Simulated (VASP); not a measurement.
# CuCl (P6_3mc) in VASP: notebook

Runs on CuCl. Level: LDA. Tasks: relaxation of cell and atoms.

Everything below comes from runs of VASP 6.6.1. Logs are shortened: lines on timing, memory, paths and dates and some standing lists are left out, and cuts for length are marked.

## 1. The crystal as given

The structure is hexagonal, space group P6_3mc (No. 186). Conventional cell: a = 3.910 Å, b = 3.910 Å, c = 6.420 Å, α = 90.00°, β = 90.00°, γ = 120.00°. Around Cu (site symmetry 3m) lie 4 Cl at 2.38 to 2.47 Å. Cl (site symmetry 3m) has 4 Cu at 2.38 to 2.47 Å as nearest neighbours.

## 2. Relaxation of cell and atoms, LDA

Contents of INCAR:

```
SYSTEM = CuCl
  PREC = Accurate
  ENCUT = 600
  EDIFF = 1E-6
  ISMEAR = 0
  SIGMA = 0.03
  LREAL = .False.
  LASPH = .True.
  NELM = 80
  ALGO = Normal
  ISIF = 3
  LWAVE = .False.
  LCHARG = .False.
  GGA = CA
  IBRION = 2
  NSW = 90
  EDIFFG = -0.01
```

Contents of KPOINTS:

```
Automatic mesh
0
Gamma
  9 9 4
  0 0 0
```

Contents of POSCAR:

```
CuCl
1.0
    3.9100000000      0.0000000000      0.0000000000
   -1.9550000000      3.3861593288      0.0000000000
    0.0000000000      0.0000000000      6.4200000000
Cu Cl
2 2
Direct
    0.3333333333      0.6666666667      0.0000000000
    0.6666666667      0.3333333333      0.5000000000
    0.3333333333      0.6666666667      0.3850000000
    0.6666666667      0.3333333333      0.8850000000
```

Potentials or basis: VASP PAW LDA potentials, release 64 (Cu, Cl).

Command:

```bash
cat potpaw_LDA.64/Cu/POTCAR potpaw_LDA.64/Cl/POTCAR > POTCAR
mpirun -np 1 vasp_std > vasp.out
```

OUTCAR:

```text
SYSTEM = CuCl
   PREC = Accurate
   ENCUT = 600
   EDIFF = 1E-6
   ISMEAR = 0
   LREAL = .False.
   LASPH = .True.
   NELM = 80
   ISIF = 3
   GGA = CA
   IBRION = 2
   NSW = 90
   EDIFFG = -0.01

 ion  position               nearest neighbor table
   1  0.333  0.667  0.000-   4 2.38   4 2.38   4 2.38   3 2.47
   2  0.667  0.333  0.500-   3 2.38   3 2.38   3 2.38   4 2.47
   3  0.333  0.667  0.385-   2 2.38   2 2.38   2 2.38   1 2.47
   4  0.667  0.333  0.885-   1 2.38   1 2.38   1 2.38   2 2.47

  LATTYP: Found a hexagonal cell.
 ALAT       =     3.9100000000
 C/A-ratio  =     1.6419437340

  Lattice vectors:

 A1 = (   3.9100000000,   0.0000000000,   0.0000000000)
 A2 = (  -1.9550000000,   3.3861593288,   0.0000000000)
 A3 = (   0.0000000000,   0.0000000000,   6.4200000000)

Analysis of symmetry for initial positions (statically):
=====================================================================
 Subroutine PRICEL returns:
 Original cell was already a primitive cell.

 Routine SETGRP: Setting up the symmetry group for a
 hexagonal supercell.

 Subroutine GETGRP returns: Found 12 space group operations
 (whereof  6 operations were pure point group operations)
 out of a pool of 24 trial point group operations.

The static configuration has the point symmetry C_3v.
 The point group associated with its full space group is C_6v.

Analysis of symmetry for dynamics (positions and initial velocities):
=====================================================================
 Subroutine PRICEL returns:
 Original cell was already a primitive cell.

 Routine SETGRP: Setting up the symmetry group for a
 hexagonal supercell.

 Subroutine GETGRP returns: Found 12 space group operations
 (whereof  6 operations were pure point group operations)
 out of a pool of 24 trial point group operations.

The dynamic configuration has the point symmetry C_3v.
 The point group associated with its full space group is C_6v.

 Subroutine INISYM returns: Found 12 space group operations
 (whereof  6 operations are pure point group operations),
 and found     1 'primitive' translations

----------------------------------------------------------------------------------------

                                     Primitive cell

  volume of cell :      85.0000

  direct lattice vectors                    reciprocal lattice vectors
     3.910000000  0.000000000  0.000000000     0.255754476  0.147659915  0.000000000
    -1.955000000  3.386159329  0.000000000     0.000000000  0.295319831  0.000000000
     0.000000000  0.000000000  6.420000000     0.000000000  0.000000000  0.155763240

  length of vectors
     3.910000000  3.910000000  6.420000000     0.295319831  0.295319831  0.155763240

  position of ions in fractional coordinates (direct lattice)
     0.333333333  0.666666667  0.000000000
     0.666666667  0.333333333  0.500000000
     0.333333333  0.666666667  0.385000000
     0.666666667  0.333333333  0.885000000

  ion indices of the primitive-cell ions
   primitive index   ion index
                 1           1
                 2           2
                 3           3
                 4           4

----------------------------------------------------------------------------------------

 KPOINTS: Automatic mesh

Automatic generation of k-mesh.
 Grid dimensions read from file:
 generate k-points for:    9    9    4

 Generating k-lattice:

  Cartesian coordinates                     Fractional coordinates (reciprocal lattice)
     0.028417164  0.016406657  0.000000000     0.111111111  0.000000000  0.000000000
     0.000000000  0.032813315  0.000000000     0.000000000  0.111111111  0.000000000
     0.000000000  0.000000000  0.038940810     0.000000000  0.000000000  0.250000000

  Length of vectors
     0.032813315  0.032813315  0.038940810

  Shift w.r.t. Gamma in fractional coordinates (k-lattice)
     0.000000000  0.000000000  0.000000000

 Subroutine IBZKPT returns following result:
 ===========================================

 Found     36 irreducible k-points:

 Following reciprocal coordinates:
            Coordinates               Weight
  0.000000  0.000000  0.000000      1.000000
  0.111111 -0.000000  0.000000      6.000000
  0.222222 -0.000000  0.000000      6.000000
  0.333333 -0.000000  0.000000      6.000000
  0.444444 -0.000000  0.000000      6.000000
  0.111111  0.111111  0.000000      6.000000
[... 16 lines left out ...]
  0.333333  0.222222  0.250000     24.000000
  0.333333  0.333333  0.250000      4.000000
 [... further k-points ...]
   k-points           NKPTS =     36   k-points in BZ     NKDIM =     36   number of bands    NBANDS=     22
   number of dos      NEDOS =    301   number of ions     NIONS =      4
   total plane-waves  NPLWV =  55296
   dimension x,y,z NGX =    32 NGY =   32 NGZ =   54
   dimension x,y,z NGXF=    64 NGYF=   64 NGZF=  108
   ions per type =               2   2
   NGX,Y,Z   is equivalent  to a cutoff of  13.61, 13.61, 13.98 a.u.
   NGXF,Y,Z  is equivalent  to a cutoff of  27.21, 27.21, 27.97 a.u.
 SYSTEM =  CuCl
   PREC   = accura    normal or accurate (medium, high low for compatibility)
   ISTART =      0    job   : 0-new  1-cont  2-samecut
   ICHARG =      2    charge: 1-file 2-atom 10-const
   ISPIN  =      1    spin polarized calculation?
   LNONCOLLINEAR =      F non collinear calculations
   LSORBIT =      F    spin-orbit coupling
   LASPH  =      T    aspherical Exc in radial PAW
   ENCUT  =  600.0 eV  44.10 Ry    6.64 a.u.   7.81  7.81 12.82*2*pi/ulx,y,z
   NELM   =     80;   NELMIN=  2; NELMDL= -5     # of ELM steps
   EDIFF  = 0.1E-05   stopping-criterion for ELM
   LREAL  =      F    real-space projection
   EDIFFG = -.1E-01   stopping-criterion for IOM
   NSW    =     90    number of steps for IOM
   IBRION =      2    ionic relax: 0-MD 1-quasi-New 2-CG
   NFREE  =      1    steps in history (QN), initial steepest desc. (CG)
   ISIF   =      3    stress and relaxation
   ISYM   =      2    0-nonsym 1-usesym 2-fastsym
   POTIM  = 0.5000    time-step for ionic-motion
   TEBEG  =    0.0;   TEEND  =   0.0 temperature during run
   PSTRESS=    0.0 pullay stress
   NELECT =      36.0000    total number of electrons
   NUPDOWN=      -1.0000    fix difference up-down
   EMIN   =  10.00;   EMAX   =-10.00  energy-range for DOS
   EFERMI =   0.00;   METHOD = LEGACY
   ISMEAR =     0;   SIGMA  =   0.03  broadening in eV -4-tet -1-fermi 0-gaus
   EFERMI_NEDOS =   21; number of points for ismear=-14 and -15
   IALGO  =     38    algorithm
   IMIX   =      4    mixing-type and parameters
     AMIX     =   0.40;   BMIX     =  1.00
     AMIX_MAG =   1.60;   BMIX_MAG =  1.00
  volume/ion in A,a.u.               =      21.25       143.40
  Fermi-wavevector in a.u.,A,eV,Ry     =   1.229427  2.323279 20.565067  1.511490
  Thomas-Fermi vector in A             =   2.364314
   LORBIT       =      0    0 simple, 1 ext, 2 COOP (PROOUT), +10 PAW based schemes
   GGA     = CA    functional components
   LHFCALC =     F    Hartree Fock is set to
   AEXX    =    0.0000 exact exchange contribution
   IVDW    =     0    specifies the selected vdW correction
   LEPSILON=     F    determine dielectric tensor
   LRPA    =     F    only Hartree local field effects (RPA)
 conjugate gradient relaxation of ions
 non-spin polarized calculation
 Gauss-broadening in eV      SIGMA  =   0.03
  energy-cutoff  :      600.00
  volume of cell :       85.00
 maximum number of plane-waves:      2854
 NGX is ok and might be reduce to    32
   NGX = 15   NGY = 15   NGZ = 25

--------------------------------------- Ionic step        1  -------------------------------------------

 number of electron      35.9999998 magnetization

 Free energy of the ion-electron system (eV)
  ---------------------------------------------------
  ext. energy  EPLUGINS =         0.00000000
  ---------------------------------------------------
  free energy    TOTEN  =       -15.16478729 eV

  energy without entropy =      -15.16478729  energy(sigma->0) =      -15.16478729

 E-fermi :   3.0675     XC(G=0):  -9.5626

 val. band max:        2.9030245374   @ k =   0.0000   0.0000   0.0000
 cond. band min:       3.2291433314   @ k =   0.0000   0.0000   0.0000
 fundamental gap:      0.3261187940
 Fermi energy:         3.0675068475

 k-point     1 :       0.0000    0.0000    0.0000
  band No.  band energies     occupation
      1     -13.5973      2.00000
      2     -13.2179      2.00000
      3      -3.2105      2.00000
      4      -1.7775      2.00000
      5      -1.7775      2.00000
      6      -1.7265      2.00000
[... 589 lines left out ...]
     21       7.8291      0.00000
     22       9.0535      0.00000

 [... further k-points ...]

------------------------ aborting loop because EDIFF is reached ----------------------------------------

  FORCE on cell =-STRESS in cart. coord.  units (eV):
  Direction    XX          YY          ZZ          XY          YZ          ZX
  --------------------------------------------------------------------------------------
  -------------------------------------------------------------------------------------
  Total       -4.4118499     -4.4118499     -4.4069192      0.0000000      0.0000000      0.0000000
  in kB      -83.1595506    -83.1595506    -83.0666123      0.0000000      0.0000000      0.0000000
  external PRESSURE =     -83.1285712 kB  Pullay stress =       0.0000000 kB
[... 95 lines left out ...]
  FREE ENERGIE OF THE ION-ELECTRON SYSTEM (eV)
  ---------------------------------------------------
  free  energy   TOTEN  =       -15.5917957336 eV

  energy  without entropy=      -15.5917957336  energy(sigma->0) =      -15.59179573

[... ionic steps 4 to 12 ...]

--------------------------------------- Ionic step       13  -------------------------------------------

 number of electron      35.9999987 magnetization

------------------------ aborting loop because EDIFF is reached ----------------------------------------
[... 71 lines left out ...]
--------------------------------------- Ionic step       15  -------------------------------------------

 number of electron      35.9999987 magnetization

 Free energy of the ion-electron system (eV)
  ---------------------------------------------------
  ext. energy  EPLUGINS =         0.00000000
  ---------------------------------------------------
  free energy    TOTEN  =       -15.61078249 eV

  energy without entropy =      -15.61078249  energy(sigma->0) =      -15.61078249

 E-fermi :   4.8857     XC(G=0): -10.4424

 val. band max:        4.7273126608   @ k =   0.0000   0.0000   0.0000
 cond. band min:       5.4274515697   @ k =   0.0000   0.0000   0.0000
 fundamental gap:      0.7001389088
 Fermi energy:         4.8857215529

 k-point     1 :       0.0000    0.0000    0.0000
  band No.  band energies     occupation
      1     -12.7222      2.00000
      2     -12.1220      2.00000
      3      -2.6288      2.00000
      4      -0.7408      2.00000
      5      -0.5805      2.00000
      6      -0.5805      2.00000
[... 589 lines left out ...]
     21       9.6820      0.00000
     22      11.2063      0.00000

 [... further k-points ...]

------------------------ aborting loop because EDIFF is reached ----------------------------------------

  FORCE on cell =-STRESS in cart. coord.  units (eV):
  Direction    XX          YY          ZZ          XY          YZ          ZX
  --------------------------------------------------------------------------------------
  -------------------------------------------------------------------------------------
  Total        0.0123503      0.0123503      0.0031697      0.0000000     -0.0000000      0.0000000
  in kB        0.2794192      0.2794192      0.0717132      0.0000000     -0.0000000      0.0000000
  external PRESSURE =       0.2101839 kB  Pullay stress =       0.0000000 kB
[... 19 lines left out ...]
  FREE ENERGIE OF THE ION-ELECTRON SYSTEM (eV)
  ---------------------------------------------------
  free  energy   TOTEN  =       -15.6107824872 eV

  energy  without entropy=      -15.6107824872  energy(sigma->0) =      -15.61078249

 reached required accuracy - stopping structural energy minimisation
```

It took 11 min on 1 thread of Intel Xeon Platinum 8259CL at 2.50GHz (Skylake/Cascade Lake), shared host; peak memory 0.24 GiB.

What came out:

| Property | Result |
| --- | --- |
| Free energy | -15.6108 eV |
| Relaxed volume | 17.70 Å³/atom |
| Relaxed cell | a = 3.662 Å, b = 3.662 Å, c = 6.098 Å, α = 90.00°, β = 90.00°, γ = 120.00° |
| Space group after relaxing (to 0.05 Å) | P6_3mc (No. 186) |
| Energy gained by relaxing | 111.5 meV/atom |
| Ionic steps | 15 |
| Pressure after relaxing | 0.0 GPa |
| Largest force after relaxing | 0.003 eV/Å |
| Band gap on the k mesh | 0.70 eV, direct |

Forces on the atoms (eV/Å):
```
Cu   0.000  0.000  0.003
Cu   0.000  0.000  0.003
Cl   0.000  0.000 -0.003
Cl   0.000  0.000 -0.003
```

Step by step:
| step | energy change (eV) | largest force (eV/Å) | pressure (GPa) | volume (Å³) |
| --- | --- | --- | --- | --- |
| 1 | 0.0000 | 0.0135 | -8.31 | 85.00 |
| 2 | -0.4243 | 0.1822 | -1.18 | 72.15 |
| 3 | -0.4270 | 0.2060 | 0.28 | 70.88 |
| 4 | -0.4273 | 0.2009 | 0.00 | 71.15 |
| 5 | -0.4376 | 0.1088 | 0.14 | 70.91 |
| 6 | -0.4388 | 0.0562 | 0.20 | 70.79 |
| 7 | -0.4401 | 0.0449 | -0.03 | 71.02 |
| 8 | -0.4414 | 0.0199 | -0.55 | 71.54 |
| 9 | -0.4422 | 0.0204 | -0.56 | 71.48 |
| 10 | -0.4442 | 0.0159 | -0.33 | 71.28 |
| 11 | -0.4460 | 0.0096 | -0.09 | 70.88 |
| 12 | -0.4460 | 0.0097 | 0.00 | 70.82 |
| 13 | -0.4460 | 0.0085 | -0.03 | 70.84 |
| 14 | -0.4460 | 0.0087 | -0.04 | 70.85 |
| 15 | -0.4460 | 0.0031 | 0.02 | 70.82 |

Final structure:
```
CELL_PARAMETERS angstrom
3.66198 0.00000 0.00000
-1.83099 3.17137 0.00000
0.00000 0.00000 6.09778
ATOMIC_POSITIONS crystal
Cu 0.33333 0.66667 0.00864
Cu 0.66667 0.33333 0.50864
Cl 0.33333 0.66667 0.37636
Cl 0.66667 0.33333 0.87636
```

Caveat: the volume moved by over 15 % at a fixed basis, so the end points are rough; the volume moved by -17 % from the deposited cell, more than functionals usually miss. Zero-point motion and thermal expansion aren't in these numbers.

## 3. Relaxation of cell and atoms, LDA

This run uses another cell than the first one, of 17.70 Å³/atom, 0.833 times its volume.

Changes to INCAR since step 2:

```diff
@@ -3,3 +3,3 @@
   ENCUT = 600
-  EDIFF = 1E-6
+  EDIFF = 1E-7
   ISMEAR = 0
@@ -16,2 +16,2 @@
   NSW = 90
-  EDIFFG = -0.01
+  EDIFFG = -0.005
```

KPOINTS is that of step 2.

Contents of POSCAR:

```
CuCl                                    
1.0
    3.6619774785      0.0000000000      0.0000000000
   -1.8309887392      3.1713655245      0.0000000000
    0.0000000000      0.0000000000      6.0977772034
  Cu              Cl            
     2     2
Direct
     0.3333333332999970    0.6666666667000030    0.0086415015153443
     0.6666666667000030    0.3333333332999970    0.5086415015153445
     0.3333333332999970    0.6666666667000030    0.3763584984846539
     0.6666666667000030    0.3333333332999970    0.8763584984846535
```

Potentials or basis: VASP PAW LDA potentials, release 64 (Cu, Cl).

Command:

```bash
cat potpaw_LDA.64/Cu/POTCAR potpaw_LDA.64/Cl/POTCAR > POTCAR
mpirun -np 1 vasp_std > vasp.out
```

It took 2.1 min on 1 thread of Intel Xeon Platinum 8259CL at 2.50GHz (Skylake/Cascade Lake), shared host; peak memory 0.21 GiB.

It converged, with:

* Free energy: -15.6077 eV
* Relaxed volume: 17.72 Å³/atom
* Relaxed cell: a = 3.663 Å, b = 3.663 Å, c = 6.100 Å, α = 90.00°, β = 90.00°, γ = 120.00°
* Space group after relaxing (to 0.05 Å): P6_3mc (No. 186)
* Energy gained by relaxing: 0.0 meV/atom
* Ionic steps: 2
* Pressure after relaxing: 0.0 GPa
* Band gap on the k mesh: 0.70 eV, direct

Final structure:
```
Cu Cl
1.0
     3.66335    0.00000    0.00000
    -1.83168    3.17256    0.00000
     0.00000    0.00000    6.09962
Cu Cl
2 2
Direct
  0.33333 0.66667 0.00867
  0.66667 0.33333 0.50867
  0.33333 0.66667 0.37633
  0.66667 0.33333 0.87633
```

Levels at points of the mesh, in eV from the valence-band top:
| k point | band 16 | band 17 | band 18 | band 19 | band 20 | band 21 |
| --- | --- | --- | --- | --- | --- | --- |
| (0.00, 0.00, 0.00) | -0.07 | 0.00 | 0.00 | 0.70 | 2.99 | 6.67 |
| (0.00, 0.00, 0.50) | -0.41 | -0.41 | -0.41 | 2.51 | 2.51 | 5.98 |

A hybrid or GW would open this gap; LDA tends to underestimate it.
